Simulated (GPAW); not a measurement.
# MgO (Fm-3m) in GPAW: further runs

The runs below take MgO through equation of state, dielectric tensor, single point, with r2SCAN, PBE, TB-mBJ.

Program: GPAW 26.7.0. These are calculated values, not measurements. Logs are shortened: lines on timing, memory, paths and dates and some standing lists are left out, and cuts for length are marked. The log counts tension as positive stress, the text compression.

**The experiment to reproduce.**

From “Electronic structure of alkaline earth and post-transition metal oxides”, 2009, arxiv:0908.1581, for a bulk crystal of MgO: band gap 7.83 eV.

“Infrared Optical Properties of Ferropericlase (Mg1-xFexO): Experiment and Theory”, 2007, arxiv:0704.2267 reports, for a bulk crystal of MgO at 295 K: high-frequency dielectric constant 2.95 ± 0.1.

How close the calculation comes is told below.

### Step 1. The crystal as given

The structure is cubic, space group Fm-3m (No. 225). Conventional cell: a = 4.194 Å, b = 4.194 Å, c = 4.194 Å, α = 90.00°, β = 90.00°, γ = 90.00°. Mg (site symmetry m-3m) is surrounded by 6 O at 2.10 Å. O (site symmetry m-3m) is surrounded by 6 Mg at 2.10 Å.

The cell is a database's computed one.

### Step 2. Equation of state, r2SCAN

Input file run.py:

```python
from ase import Atoms
from ase.eos import EquationOfState
from ase.io import Trajectory
from ase.units import GPa
from gpaw import GPAW, PW

atoms = Atoms(['Mg', 'O'],
              cell=[[0.0, 2.0970013927, 2.0970013927],
                    [2.0970013927, 0.0, 2.0970013927],
                    [2.0970013927, 2.0970013927, 0.0]],
              scaled_positions=[[0.0, 0.0, 0.0],
                                [0.5, 0.5, 0.5]],
              pbc=True)

traj = Trajectory('eos.traj', 'w')
volumes, energies = [], []
for x in [0.94, 0.96, 0.98, 1.0, 1.02, 1.04, 1.06]:
    a = atoms.copy()
    a.set_cell(atoms.cell * x**(1 / 3), scale_atoms=True)
    calc = GPAW(mode=PW(800),
                xc='MGGA_X_R2SCAN+MGGA_C_R2SCAN',
                kpts={'size': (11, 11, 11), 'gamma': True},
                occupations={'name': 'fermi-dirac', 'width': 0.05},
                nbands=16,
                convergence={'density': 1e-05, 'energy': 1e-05},
                maxiter=150,
                txt=f'eos-{x:.2f}.txt')
    a.calc = calc
    energies.append(a.get_potential_energy(force_consistent=True))
    volumes.append(a.get_volume())
    p = -a.get_stress()[:3].mean() / GPa
    calc.write(f'eos-{x:.2f}.gpw')
    traj.write(a)
    print(f'{x:.2f} {volumes[-1]:10.4f} A^3 {energies[-1]:14.6f} eV {p:9.3f} GPa', flush=True)

v0, e0, B = EquationOfState(volumes, energies, eos='birchmurnaghan').fit()
print(f'V0 = {v0:.4f} A^3, E0 = {e0:.6f} eV, B0 = {B / GPa:.2f} GPa')
```

Potentials or basis: GPAW PAW data sets (gpaw-data 1.2.1), pw.

Run with:

```sh
OMP_NUM_THREADS=1 python run.py
```

Standard output:

```text
__  _  _
 | _ |_)|_||  |
 |__||  | ||/\| - 26.7.0

Input parameters:
  mode=PW(ecut=800.0),
  convergence={'density': 1e-05, 'energy': 1e-05},
  kpts=MonkhorstPack(size=(11, 11, 11), gamma=True),
  maxiter=150,
  nbands=16,
  occupations=Occupations(name='fermi-dirac', width=0.05),
  xc=XC(name='MGGA_X_R2SCAN+MGGA_C_R2SCAN')

Diagonalizing LCAO Hamiltonian
Converting LCAO to pw mode

              O

       Mg

Atoms  # Å, Bohr magnetons
|   | symbol |        x |        y |        z |    initial magnetic moments |
|---|--------|----------|----------|----------|-----------------------------|
| 0 |     Mg | 0.000000 | 0.000000 | 0.000000 | ( 0.0000,  0.0000,  0.0000) |
| 1 |      O | 2.054193 | 2.054193 | 2.054193 | ( 0.0000,  0.0000,  0.0000) |

Unit cell  # Å
| periodic |        x |        y |        z |  lengths |    angles |
|----------|----------|----------|----------|----------|-----------|
|      yes | 0.000000 | 2.054193 | 2.054193 | 2.905068 | 60.000000 |
|      yes | 2.054193 | 0.000000 | 2.054193 | 2.905068 | 60.000000 |
|      yes | 2.054193 | 2.054193 | 0.000000 | 2.905068 | 60.000000 |

Number of symmetries: 48
Symmetry operations  # r_c * U_cc + t_c -> r_c
|    | kind |            matrix            |
|----|------|------------------------------|
|  0 |  σ   |  1, 0, 0,  1, 0,-1,  1,-1, 0 |
|  1 |  C2  |  1, 0, 0,  1,-1, 0,  1, 0,-1 |
|  2 |  E   |  1, 0, 0,  0, 1, 0,  0, 0, 1 |
|  3 |  σ   |  1, 0, 0,  0, 0, 1,  0, 1, 0 |
|  4 |  C4  |  1, 0,-1,  1, 0, 0,  1,-1, 0 |
|  5 |  S6  |  1, 0,-1,  1,-1, 0,  1, 0, 0 |
|  6 |  σ   |  1, 0,-1,  0, 1,-1,  0, 0,-1 |
|  7 |  C3  |  1, 0,-1,  0, 0,-1,  0, 1,-1 |
|  8 |  S6  |  1,-1, 0,  1, 0, 0,  1, 0,-1 |
|  9 |  C4  |  1,-1, 0,  1, 0,-1,  1, 0, 0 |
| 10 |  C3  |  1,-1, 0,  0,-1, 1,  0,-1, 0 |
| 11 |  σ   |  1,-1, 0,  0,-1, 0,  0,-1, 1 |
| 12 |  σ   |  0, 1, 0,  1, 0, 0,  0, 0, 1 |
| 13 |  C4  |  0, 1, 0,  0, 1,-1, -1, 1, 0 |
| 14 |  C3  |  0, 1, 0,  0, 0, 1,  1, 0, 0 |
| 15 |  S6  |  0, 1, 0, -1, 1, 0,  0, 1,-1 |
| 16 |  C2  |  0, 1,-1,  1, 0,-1,  0, 0,-1 |
| 17 |  σ   |  0, 1,-1,  0, 1, 0, -1, 1, 0 |
| 18 |  S4  |  0, 1,-1,  0, 0,-1,  1, 0,-1 |
| 19 |  C4  |  0, 1,-1, -1, 1, 0,  0, 1, 0 |
| 20 |  C3  |  0, 0, 1,  1, 0, 0,  0, 1, 0 |
| 21 |  σ   |  0, 0, 1,  0, 1, 0,  1, 0, 0 |
| 22 |  S6  |  0, 0, 1,  0,-1, 1, -1, 0, 1 |
| 23 |  C4  |  0, 0, 1, -1, 0, 1,  0,-1, 1 |
| 24 |  S4  |  0, 0,-1,  1, 0,-1,  0, 1,-1 |
| 25 |  C3  |  0, 0,-1,  0, 1,-1,  1, 0,-1 |
| 26 |  C2  |  0, 0,-1,  0,-1, 0, -1, 0, 0 |
| 27 |  S6  |  0, 0,-1, -1, 0, 0,  0,-1, 0 |
| 28 |  S4  |  0,-1, 1,  1,-1, 0,  0,-1, 0 |
| 29 |  C4  |  0,-1, 1,  0, 0, 1, -1, 0, 1 |
| 30 |  C2  |  0,-1, 1,  0,-1, 0,  1,-1, 0 |
| 31 |  σ   |  0,-1, 1, -1, 0, 1,  0, 0, 1 |
| 32 |  C3  |  0,-1, 0,  1,-1, 0,  0,-1, 1 |
| 33 |  S6  |  0,-1, 0,  0, 0,-1, -1, 0, 0 |
| 34 |  S4  |  0,-1, 0,  0,-1, 1,  1,-1, 0 |
| 35 |  C2  |  0,-1, 0, -1, 0, 0,  0, 0,-1 |
| 36 |  C2  | -1, 1, 0,  0, 1, 0,  0, 1,-1 |
| 37 |  S6  | -1, 1, 0,  0, 1,-1,  0, 1, 0 |
| 38 |  S4  | -1, 1, 0, -1, 0, 1, -1, 0, 0 |
| 39 |  C3  | -1, 1, 0, -1, 0, 0, -1, 0, 1 |
| 40 |  S6  | -1, 0, 1,  0, 0, 1,  0,-1, 1 |
| 41 |  C2  | -1, 0, 1,  0,-1, 1,  0, 0, 1 |
| 42 |  C3  | -1, 0, 1, -1, 1, 0, -1, 0, 0 |
| 43 |  S4  | -1, 0, 1, -1, 0, 0, -1, 1, 0 |
| 44 |  C2  | -1, 0, 0,  0, 0,-1,  0,-1, 0 |
| 45 |  i   | -1, 0, 0,  0,-1, 0,  0, 0,-1 |
| 46 |  σ   | -1, 0, 0, -1, 1, 0, -1, 0, 1 |
| 47 |  C2  | -1, 0, 0, -1, 0, 1, -1, 1, 0 |

BZ-sampling:
  Number of BZ points: 1331
  Number of IBZ points: 56

  Monkhorst-Pack size: [11, 11, 11]
  Monkhorst-Pack shift: [0, 0, 0]

K-points  # in reciprocal-cell coordinates
|     |                                coordinates |     weight |
|-----|--------------------------------------------|------------|
|   0 | (  0.00000000,   0.00000000,   0.00000000) | 0.00075131 |
|   1 | (  0.09090909,   0.09090909,   0.00000000) | 0.00450789 |
|   2 | (  0.09090909,   0.09090909,   0.09090909) | 0.00601052 |
|   3 | (  0.18181818,   0.09090909,   0.09090909) | 0.00901578 |
|   4 | (  0.18181818,   0.18181818,   0.00000000) | 0.00450789 |
|   5 | (  0.18181818,   0.18181818,   0.09090909) | 0.01803156 |
|   6 | (  0.18181818,   0.18181818,   0.18181818) | 0.00601052 |
|   7 | (  0.27272727,   0.18181818,   0.09090909) | 0.01803156 |
|   8 | (  0.27272727,   0.18181818,   0.18181818) | 0.01803156 |
|   9 | (  0.27272727,   0.27272727,   0.00000000) | 0.00450789 |
| ... |                                            |            |
|  55 | (  0.45454545,   0.45454545,   0.45454545) | 0.00601052 |

Plane wave coefficients: 911
Cutoff: 800.0 eV

Spin-components: 1 (collinear spins)
Bands:           16
Projectors:      10
Spin-degeneracy: 2
Datatype:        complex128

Parallelization:
  kpt:    1
  domain: 1
  band:   1

Density:
  Valence electrons: 16.0
  Components: 1
  Grid points: [20 20 20]
  Charge: 0.0  # |e|

Potential:
  Grid points: [20 20 20]

species:
  Mg:
    name:    Magnesium
    Z:       12.0
    valence: 10
    core:    2
    charge:  0.0  # [|e|]
    compensation charges:
      type: gauss
      rc: 0.33  # [Å]
      lmax: 2
    cutoffs:
      filter: 1.86  # [Å]
      core: 0.54  # [Å]
    projectors
    | kind |    occ | energy [eV] | rcut [Å] |
    |------|--------|-------------|----------|
    |   2s |  2.000 |     -79.840 |    1.090 |
    |   3s |  2.000 |      -4.705 |    1.090 |
    |   2p |  6.000 |     -46.613 |    1.085 |
    |   3p |  0.000 |      -1.330 |    1.085 |
    |    d |        |       0.000 |    1.037 |

    Using partial waves for Mg as LCAO basis

  O:
    name:    Oxygen
    Z:       8.0
    valence: 6
    core:    2
    charge:  0.0  # [|e|]
    compensation charges:
      type: gauss
      rc: 0.21  # [Å]
      lmax: 2
    cutoffs:
      filter: 1.17  # [Å]
      core: 0.83  # [Å]
    projectors
    | kind |    occ | energy [eV] | rcut [Å] |
    |------|--------|-------------|----------|
    |   2s |  2.000 |     -23.961 |    0.688 |
    |   2p |  4.000 |      -9.029 |    0.598 |
    |    s |        |       3.251 |    0.688 |
    |    p |        |      18.182 |    0.598 |
    |    d |        |       0.000 |    0.619 |

    Using partial waves for O as LCAO basis

Reference energy: -7490.497190  # eV

eigensolver:
  PPCG
  Converge bands: occupied
  niter=2

density mixing:
  MSR1-Mixer
  Pratt-step length: 0.05
  Maximum mixing coefficient: 0.75
  Old densities: 10
  SVD Regularization: 0.005
  Good broyden scale: 1.0
  Trust region scale: 1.0
  Backstep threshold: 4.0
  History deletion threshold: 6.0
  Fourier metric: weight=20.0, sigma=0.015

occupation numbers:
  Fermi-Dirac:
    width: 0.0500  # eV

poisson solver:
  ecut: 6400.0  # eV

xc functional:
  name: MGGA_X_R2SCAN+MGGA_C_R2SCAN with 2 nearest neighbor stencil

convergence criteria:
- Maximum integral of absolute [dens]ity change: 1e-05 electrons / valence electron
- Maximum [total energy] change in last 3 cyles: 1e-05 eV / valence electron
- Maximum integral of absolute [eigenst]ate change: 4e-08 eV^2 / valence electron
maximum number of iterations: 150

SCF iterations
|iter     | |      energy | eigst |  dens |
|---------|-|-------------|-------|-------|
|iter:   1| |  -21.453017 | +0.22 |       |
|iter:   2| |  -17.082885 | -1.44 | -0.99 |
|iter:   3| |  -16.321556 | -1.00 | -1.02 |
|iter:   4| |  -16.269111 | -2.26 | -1.51 |
|iter:   5| |  -16.276648 | -2.85 | -1.83 |
|iter:   6| |  -16.276585 | -4.89 | -3.01 |
|iter:   7| |  -16.276598c| -5.75 | -3.40 |
|iter:   8| |  -16.276598c| -7.66c| -4.25 |
|iter:   9| |  -16.276598c| -8.12c| -5.33c|

Converged in 9 steps
Energy contributions relative to reference atoms: (reference = -7490.497190)

Energy contributions:
  Kinetic:          22.202562
  Coulomb:         -18.200293
  Zero:              0.123395
  External:          0.000000
  Xc:              -20.402261
  Entropy:          -0.000000
  Spinorbit:         0.000000
  ----------------------------
  Free energy:     -16.276598
  Extrapolated:    -16.276598

dipole moment: (-5.855144, -5.855144, -5.855144)  # |e|*Ang

Fermi level: 6.703
Eigenvalues  # (at kpt = [0.000, 0.000, 0.000])
| band index |      eig [eV] | occ [0-2] |
|------------|---------------|-----------|
|          0 |       -69.602 |     2.000 |
|          1 |       -34.696 |     2.000 |
|          2 |       -34.696 |     2.000 |
|          3 |       -34.696 |     2.000 |
|          4 |       -13.360 |     2.000 |
|          5 |         5.187 |     2.000 |
[... 8 lines left out ...]
|         14 |        28.647 |     0.000 |
|         15 |        32.699 |     0.000 |

Gap: 6.464 eV
Transition (v -> c):
  (s=0, k=0, n=7, [0.00, 0.00, 0.00]) -> (s=0, k=0, n=8, [0.00, 0.00, 0.00])
No difference between direct/indirect transitions

Stress tensor  # eV/Ang^3
|         x |         y |         z |
|-----------|-----------|-----------|
| -0.089173 |  0.000000 |  0.000000 |
|  0.000000 | -0.089173 |  0.000000 |
|  0.000000 |  0.000000 | -0.089173 |

# Writing to eos-0.94.gpw (mode='')
```

Wall time 5.5 min (1 thread of AMD EPYC 7R43 (Zen 3), shared host); peak memory 0.44 GiB.

Results:

| Property | Result |
| --- | --- |
| Equilibrium volume | 9.34 Å³/atom (rough: see the caveat) |
| Bulk modulus | 165 GPa (rough) |

Energy against volume, from the lowest point:
| volume (Å³/atom) | energy (meV/atom) |
| --- | --- |
| 8.668 | 28.35 |
| 8.853 | 14.34 |
| 9.037 | 5.26 |
| 9.221 | 0.62 |
| 9.406 | 0.00 |
| 9.590 | 3.02 |
| 9.775 | 9.32 |

Caveat: the PAW data sets were made with another functional, which shifts forces and pressure a little.

(Continued in part 2 of 2.)
